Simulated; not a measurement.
# TiTe2 (P-3m1): further runs

The runs below take TiTe2 through relaxation of cell and atoms, with PBE+U.

Program: an electronic-structure code. These are calculated values, not measurements. Logs are shortened: lines on timing, memory, paths and dates and some standing lists are left out, and cuts for length are marked.

**1. Starting point**

Symmetry: P-3m1, No. 164, trigonal system. The conventional cell has a = 3.777 Å, b = 3.777 Å, c = 6.498 Å, α = 90.00°, β = 90.00°, γ = 120.00°. Te (site symmetry 3m) is surrounded by 3 Ti at 2.77 Å. Ti (site symmetry -3m) is surrounded by 6 Te at 2.77 Å.

**2. Relaxation of cell and atoms, PBE+U**

The input, input.yaml:

```yaml
crystal:
  lattice:
    - [3.777, 0.0, 0.0]
    - [-1.8885, 3.2709779501, 0.0]
    - [0.0, 0.0, 6.498]
  atoms:
    - { symbol: Te, position: [0.3333333333, 0.6666666667, 0.7372] }
    - { symbol: Te, position: [0.6666666667, 0.3333333333, 0.2628] }
    - { symbol: Ti, position: [0.0, 0.0, 0.0] }
hamiltonian:
  xc: pbe
  pseudopotentials: { kind: paw }
  hubbard: { sites: [{ species: Ti, l: d, u_eff: 4.0 }] }
kpoints:
  mp_grid: { grid: [8, 8, 4] }
scf:
  occupations: { method: fermi_dirac, width: 0.05 }
output:
  forces: true
  stress: true
  eigenvalues: true
relax:
  f_tol: 0.01
  max_steps: 40
  cell: { stress_tol: 0.05 }
```

Potentials or basis: built-in PAW.

The run is started by

```console
$ dft run input.yaml --threads 2 --pin off --max-ram 5632MiB --backend cpu --events-out ev --progress --plain --runs-dir out
```

The program printed:

```text
Warning: RAYON_NUM_THREADS=2 ignored (pool sized by the plan → 2); use --threads N
Te: projections on atomic orbitals take those of the free atom [Kr] 4d10 5s2 5p4, of charge +0.00 (hamiltonian.pseudopotentials.projection_atoms); the dataset's partial waves leave at most 7.8e-6 of an orbital's norm unspanned inside its sphere
Ti: projections on atomic orbitals take those of the free atom [Ne] 3s2 3p6 3d2 4s2, of charge +0.00 (hamiltonian.pseudopotentials.projection_atoms); the dataset's partial waves leave at most 4.1e-7 of an orbital's norm unspanned inside its sphere
Engine: dft, aarch64-unknown-linux-gnu
Pseudopotentials: kind: paw
Pseudopotential: Te, paw, valence charge 16, recommended cutoff 420 eV (normal), Te.paw
Pseudopotential: Ti, paw, valence charge 12, recommended cutoff 420 eV (normal), Ti.paw
Functional definition: PBE
  parameter kappa = 0.804
  parameter beta = 0.06672455060314922
  exchange = pbe_x(kappa = kappa, mu = beta*pi^2/3)
  correlation = pbe_c(beta = beta)
Crystal: 3 atoms, lattice volume = 80.279 Å³
Basis set: ecut = 420 eV, 1581 PW (Γ), exchange–correlation on 54×54×90 points (8 copies of the dense FFT grid, shifted against one another)
Bands: 27, of which v1, the nominal top of the filled ones, is band 22 counted from 1 (21 counted from 0)
Symmetry: 12 space group operations
Space group: P-3m1 (ITA 164), of the structure as read, at distance tolerance 4.3e-5 Å
k-points: 35 of 256
Non-local potential: Te, projectors of the file, l = 0: 2, l = 1: 2, l = 2: 2, l = 3: 2
Non-local potential: Ti, projectors of the file, l = 0: 3, l = 1: 2, l = 2: 3, l = 3: 1
PAW form: soft (Blöchl's): semilocal exchange-correlation on the pseudo side does not see the compensation charge
PAW one-centre angular grid: Te, 590 points (default); XC on 64 Gauss nodes
PAW one-centre angular grid: Ti, 590 points (default); XC on 64 Gauss nodes
Initial density: superposition of atomic densities (chi_scale 0.1, normalization cell, long waves of neutral atoms under a Hubbard term (reshape's long-wave potential 0.05 eV rms, cloud 2.98 Å wide))
Initial wavefunctions: pseudopotential atomic-orbital guess
Functional: x = pbe(κ = 0.804, μ = 0.2195149727645171), c = pbe(β = 0.06672455060314922)
SCF iter   1: F=—  HF=-16458.486841 eV  |F-HF|=—  |Δ(HF+E_count)|=         —  Δρ=5.35e-2  dr2=8.73e0  ethr=3.10e-3  ⟨swp⟩=6.1  Hψ=4528  notcnv=0
preconditioner: auto → Kerker (q_TF=auto, 2.468 Å⁻¹)  [metal: Δε(μ)=0.056 eV  Ē_g=5.885 eV  σ=0.050 eV  W_gap=0.27  n_scr=22 (ndim 8)  ℏωp=16.6 eV  f_vac=0.003  D(μ)=1.35/eV (n_scr^D=2)]
SCF iter   2: F=—  HF=-16458.151928 eV  |F-HF|=—  |Δ(HF+E_count)|=   3.35e-1  Δρ=3.38e-2  dr2=1.32e0  ethr=3.10e-3  ⟨swp⟩=4.0  Hψ=2270  notcnv=0
SCF iter   3: F=—  HF=-16458.027777 eV  |F-HF|=—  |Δ(HF+E_count)|=   1.24e-1  Δρ=1.72e-2  dr2=1.01e0  ethr=3.00e-3  ⟨swp⟩=2.3  Hψ=1342  notcnv=0
SCF iter   4: F=—  HF=-16457.953537 eV  |F-HF|=—  |Δ(HF+E_count)|=   7.42e-2  Δρ=5.47e-3  dr2=5.97e-2  ethr=2.29e-3  ⟨swp⟩=2.2  Hψ=1366  notcnv=0
SCF iter   5: F=—  HF=-16457.958840 eV  |F-HF|=—  |Δ(HF+E_count)|=   5.30e-3  Δρ=5.06e-3  dr2=3.47e-2  ethr=1.36e-4  ⟨swp⟩=2.3  Hψ=1385  notcnv=0
SCF iter   6: F=—  HF=-16457.956427 eV  |F-HF|=—  |Δ(HF+E_count)|=   2.41e-3  Δρ=1.22e-3  dr2=4.23e-3  ethr=7.88e-5  ⟨swp⟩=2.0  Hψ=1236  notcnv=0
[... 162 lines left out ...]
SCF converged after 7 iterations
Free energy (F): -16458.123096 eV
Harris-Foulkes:  -16458.123096 eV  (|F-HF|=2.18e-11)
Internal energy: -16458.118279 eV  (E = F + TS)
E sigma→0 (E₀):  -16458.120687 eV
Entropy (-TS):   -0.004817 eV (-1.606 meV/atom)
Fermi energy:    7.884046 eV
--- Per-component energies (eV) ---
  E_band       = -800.603827
  E_kinetic    = 629.137239
  E_local      = -4604.872252  (includes V_loc(G=0)·N_el)
  E_nonlocal   = -613.118738
  E_hartree    = 2522.768418
  E_xc         = -345.139302
  E_vxc        = -328.894572  (∫ρ·V_xc dr)
  E_hubbard    = 3.054264  (on-site DFT+U / exact-exchange correction)
  E_vhub       = 1.077303  (the Hubbard potential's part of the band-sum identity)
  E_paw        = -10371.501690  (= ΣΔE_a)
  E_vpaw       = -929.469313  (= ΣTr[D̂ρ^β])
  E_aug_tail   = -0.000255  (compensation charges beyond the density's cutoff)
  E_ewald      = -3678.445961
  E_smearing   = -0.004817  (= −TS)
  E_closure    = 0.000000  (closes the sum)
  Σ components = -16458.123096   (vs F -16458.123096, Δ=0.00e0)
--- Forces (eV/Å), atoms counted from 1 ---
  atom   1  Te    -0.00000000    -0.00000000    -0.00062937
  atom   2  Te     0.00000000     0.00000000     0.00062937
  atom   3  Ti     0.00000000     0.00000000     0.00000000
  max |Σ_I F_I| component: 0.00e0 eV/Å
--- Stress (GPa, compression-positive) ---
       -0.008934       0.000000      -0.000000
       -0.000000      -0.008934       0.000000
       -0.000000       0.000000       0.000531
  P = ⅓ Tr σ = -0.0058 GPa (-0.058 kbar)
--- Band table (eV; the first three rows and the last of 35) ---
  k-point 0: bands = ["-51.3733", "-28.9626", "-28.9626", "-28.9545", "-28.9545", "-28.9326", "-28.9326", "-28.9313", "-28.9313", "-28.9204", "-28.9202", "-27.5759", "-27.5759", "-27.5153", "-4.4741", "-3.4504", "3.1832", "5.2324", "5.2324", "6.9671", "7.8531", "7.8531", "8.1883", "8.1883", "8.6263", "10.0058", "10.0058"]
  k-point 1: bands = ["-51.3733", "-28.9627", "-28.9627", "-28.9545", "-28.9545", "-28.9327", "-28.9327", "-28.9313", "-28.9313", "-28.9205", "-28.9201", "-27.5759", "-27.5759", "-27.5153", "-4.4385", "-3.5110", "3.4548", "5.2362", "5.2362", "6.3124", "7.8294", "7.8294", "8.1910", "8.1910", "8.7733", "10.0388", "10.0388"]
  k-point 2: bands = ["-51.3733", "-28.9627", "-28.9627", "-28.9545", "-28.9545", "-28.9327", "-28.9327", "-28.9313", "-28.9313", "-28.9206", "-28.9200", "-27.5759", "-27.5759", "-27.5153", "-4.3982", "-3.5757", "3.8354", "5.2400", "5.2400", "5.6545", "7.8067", "7.8067", "8.1930", "8.1930", "8.8470", "10.0718", "10.0718"]
  k-point 34: bands = ["-51.3722", "-28.9607", "-28.9546", "-28.9526", "-28.9522", "-28.9366", "-28.9357", "-28.9327", "-28.9321", "-28.9174", "-28.9171", "-27.6002", "-27.5908", "-27.4986", "-2.9865", "-2.9678", "3.3340", "3.7808", "4.2984", "4.8069", "5.3273", "5.4755", "8.7267", "8.8388", "8.9865", "9.1306", "9.4435"]
Occupation matrices written to <dir>
--- Relaxed structure (10 steps of the walk, 10 accepted, 2 SCFs on fresh bases) ---
  F+E_penalty+E_count = -16458.12309609 eV   max|allowed force component| = 6.294e-4 eV/Å   (the final SCF, on the basis selected at the relaxed cell)
  cell:  # Å, volume = 100.6559 Å³
    - [3.953447887846484, -4.728497787770534e-33, 9.253761398977296e-17]
    - [-1.976723943923242, 3.423786303412987, -4.6268806994886486e-17]
    - [1.5920291652236618e-16, -7.381003804930192e-33, 7.436293274285143]
  atoms:
    - { symbol: Te, position: [0.33333333333333326, 0.6666666666666665, 0.7747517402361149] }
    - { symbol: Te, position: [0.6666666666666666, 0.33333333333333326, 0.225248259763885] }
    - { symbol: Ti, position: [-3.963745631963786e-35, -2.804945922234942e-34, 1.7797511808523718e-19] }
```

occupation_matrices:

```text
# The occupation matrices of the corrected shells as a run of the program 0.0.0 ended. An entry of
# hamiltonian.hubbard.sites starts from them by `starting_ns: <path of this file>`, where that key's refused
# combinations let it.
# Free energy -16458.123096 eV.
# projection_atom_Te: [Kr] 4d10 5s2 5p4
# projection_atom_Ti: [Ne] 3s2 3p6 3d2 4s2
format: dft-occupation-matrices/1
state: converged
spin: unpolarized
projectors: all-electron-ortho-atomic
projection_frame: null
lattice: # Å
  - [3.953447887846484, -4.728497787770534e-33, 9.253761398977296e-17]
  - [-1.976723943923242, 3.423786303412987, -4.6268806994886486e-17]
  - [1.5920291652236618e-16, -7.381003804930192e-33, 7.436293274285143]
atoms: # fractions of the lattice vectors
  - {symbol: Te, position: [0.33333333333333326, 0.6666666666666665, 0.7747517402361149]}
  - {symbol: Te, position: [0.6666666666666666, 0.33333333333333326, 0.225248259763885]}
  - {symbol: Ti, position: [-3.963745631963786e-35, -2.804945922234942e-34, 1.7797511808523718e-19]}
sites: # a site counts the atoms from 0
  - {site: 2, l: d, shell: 3, starting_ns: [{spin: up, occupation_matrix: site2_d}]} # 2.516 electrons, filled orbitals 0
occupation_matrices: # on the real harmonics m = 0, +1, -1, ... of the Cartesian axes; of spinors up first
  site2_d:
    matrix:
      - [0.08246038589400342, 0.0, -1.734723475976807e-18, 3.469446951953614e-18, 0.0]
      - [0.0, 0.37895661937231606, 0.0, 0.0, -0.1681516072384664]
      - [8.673617379884035e-19, 0.0, 0.37895661937231595, -0.16815160723846642, 0.0]
      - [3.469446951953614e-18, 0.0, -0.16815160723846642, 0.20871673948698086, 0.0]
      - [0.0, -0.1681516072384664, 0.0, 0.0, 0.20871673948698086]
```

Wall time 37 s (2 threads of Arm Neoverse V2, shared host); peak memory 0.48 GiB.

Results:

| Quantity | Value |
| --- | --- |
| Free energy | -16458.1231 eV |
| Relaxed volume | 33.55 Å³/atom |
| Relaxed cell | a = 3.953 Å, b = 3.953 Å, c = 7.436 Å, α = 90.00°, β = 90.00°, γ = 120.00° |
| Space group after relaxing (to 0.05 Å) | P-3m1 (No. 164) |
| Energy gained by relaxing | 55.5 meV/atom |
| Ionic steps | 12 |
| Pressure after relaxing | 0.0 GPa |
| Band gap on the k mesh | 0.13 eV, indirect (least direct gap 0.34 eV) |

Step by step:
```tsv
step	energy change (eV)	largest force (eV/Å)	volume (Å³)
1	0.0000	0.1143	80.28
2	-0.1485	0.0017	91.74
3	-0.1551	0.0158	93.50
4	-0.1597	0.0326	96.00
5	-0.1598	0.0312	96.76
6	-0.1599	0.0001	96.74
7	-0.1647	0.0003	96.74
8	-0.1656	0.0009	97.94
9	-0.1659	0.0020	98.89
10	-0.1660	0.0035	100.23
11	-0.1659	0.0007	100.66
12	-0.1664	0.0006	100.66
```

Final structure:
```cif
data_structure
_symmetry_space_group_name_H-M 'P 1'
_symmetry_Int_Tables_number 1
_cell_length_a 3.9534
_cell_length_b 3.9534
_cell_length_c 7.4363
_cell_angle_alpha 90.000
_cell_angle_beta 90.000
_cell_angle_gamma 120.000
_cell_volume 100.66
loop_
_atom_site_label
_atom_site_type_symbol
_atom_site_fract_x
_atom_site_fract_y
_atom_site_fract_z
_atom_site_occupancy
Te1 Te 0.33333 0.66667 0.77475 1
Te2 Te 0.66667 0.33333 0.22525 1
Ti1 Ti 0.00000 0.00000 0.00000 1
```

Eigenvalues of the final occupation matrices:
```
  site  spin  trace               eigenvalues
site 1     1   1.26  0.08 0.11 0.11 0.48 0.48
```

Caveat: the volume moved by over 15 %; the plane-wave basis is chosen anew once the cell has moved, so the energies of steps on either side of that aren't comparable; spin-orbit coupling is left out, which moves the levels of the heavy elements; this functional lacks dispersion, which binds the layers, so the pressure and a relaxed spacing across them are unreliable, and here the layers came unbound; the U is typed as a test and isn't derived for this compound. PBE usually gives volumes a little too large and moduli too small.

**3. Relaxation of cell and atoms, PBE+U**

Changes to input.yaml since step 2:

```diff
@@ -12,3 +12,3 @@
   pseudopotentials: { kind: paw }
-  hubbard: { sites: [{ species: Ti, l: d, u_eff: 4.0 }] }
+  hubbard: { sites: [{ species: Ti, l: d, u_eff: 5.0 }] }
 kpoints:
@@ -21,2 +21,6 @@
   eigenvalues: true
+  write_density: true
+  write_potential: true
+  elf: true
+  volumetric_format: npy
 relax:
```

Potentials or basis: built-in PAW.

The run is started by

```console
$ dft run input.yaml --threads 2 --pin off --max-ram 5632MiB --backend cpu --events-out ev --progress --plain --runs-dir out
```

Run time: 37 s. Hardware: 2 threads of Arm Neoverse V2, shared host; peak memory 0.49 GiB.

The run converged. Its results:

* Free energy: -16457.3960 eV
* Relaxed volume: 34.79 Å³/atom
* Relaxed cell: a = 4.006 Å, b = 4.006 Å, c = 7.508 Å, α = 90.00°, β = 90.00°, γ = 120.00°
* Space group after relaxing (to 0.05 Å): P-3m1 (No. 164)
* Energy gained by relaxing: 87.4 meV/atom
* Ionic steps: 12
* Pressure after relaxing: 0.0 GPa
* Band gap on the k mesh: 0.56 eV, indirect (least direct gap 0.79 eV)

Forces on the atoms (eV/Å):
```
Te   0.000  0.000 -0.003
Te   0.000  0.000  0.003
Ti   0.000  0.000  0.000
```

Step by step:
```csv
step,energy change (eV),largest force (eV/Å),volume (Å³)
1,0.0000,0.1788,80.28
2,-0.2238,0.1604,90.90
3,-0.2443,0.1423,95.55
4,-0.2497,0.0260,96.53
5,-0.2531,0.0264,98.06
6,-0.2537,0.0038,99.19
7,-0.2598,0.0041,99.19
8,-0.2610,0.0016,100.70
9,-0.2618,0.0064,102.89
10,-0.2618,0.0008,103.62
11,-0.2617,0.0029,104.37
12,-0.2623,0.0029,104.37
```

Final structure:
```
CELL_PARAMETERS angstrom
4.00649 0.00000 0.00000
-2.00324 3.46972 0.00000
0.00000 0.00000 7.50802
ATOMIC_POSITIONS crystal
Te 0.33333 0.66667 0.77860
Te 0.66667 0.33333 0.22140
Ti 0.00000 0.00000 0.00000
```

Levels at points of the mesh, in eV from the valence-band top:
```
             k point  band 18  band 19  band 20  band 21  band 22  band 23  band 24  band 25  band 26  band 27
  (0.00, 0.00, 0.00)    -2.63    -2.63    -0.75     0.00     0.00     0.79     0.79     1.32     2.23     2.23
 (0.00, 0.00, -0.50)    -2.62    -2.62    -1.93    -0.04    -0.04     0.80     0.80     1.50     2.28     2.28
 (0.00, -0.50, 0.00)    -3.95    -2.64    -2.53    -2.33    -1.66     0.61     1.21     1.41     1.99     2.19
(0.00, -0.50, -0.50)    -4.13    -2.67    -2.59    -1.85    -1.59     0.64     1.15     1.51     2.11     2.11
```

Eigenvalues of the final occupation matrices:
| site | spin | trace | eigenvalues |
| --- | --- | --- | --- |
| site 1 | 1 | 1.22 | 0.06 0.07 0.07 0.50 0.50 |

Caveat: the volume moved by over 15 %; the plane-wave basis is chosen anew once the cell has moved, so the energies of steps on either side of that aren't comparable; spin-orbit coupling is left out, which moves the levels of the heavy elements; this functional lacks dispersion, which binds the layers, so the pressure and a relaxed spacing across them are unreliable, and here the layers came unbound; the U is typed as a test and isn't derived for this compound.
